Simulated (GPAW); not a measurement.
The system is Ta3W.

```
W Ta
1.0
     0.00000    3.26717    3.26717
     3.26717    0.00000    3.26717
     3.26717    3.26717    0.00000
W Ta
1 3
Direct
  0.00000 0.00000 0.00000
  0.50000 0.50000 0.50000
  0.75000 0.75000 0.75000
  0.25000 0.25000 0.25000
```

The cell comes from a database or a generator and needn't be the stable form of this composition.

Base run:

* Program: GPAW 26.7.0
* Functional: LDA
* Potentials or basis: the program's PAW data sets (release 1.2.1) made for this functional
* Cutoff: 600 eV
* Basis: pw
* k mesh: 7 × 7 × 7
* Occupations: fermi-dirac, width 0.05 eV
* Spin: no spin polarisation

Its results: pressure -10.4 GPa.

The run is repeated on the same cell with these changes: functional from LDA to PBEsol; potentials or basis from the program's PAW data sets (release 1.2.1) made for this functional to PAW data sets generated in the run's folder for this functional. What comes out?

Pressure -4.8 GPa.

Wall times with 4 atoms in the input: LDA band structure, 2.5 min; PBEsol band structure, 2.6 min. They ran on one thread of Arm Neoverse V2. The times give a sense of scale, and aren't a controlled comparison. The hosts were shared, so the times are rough.
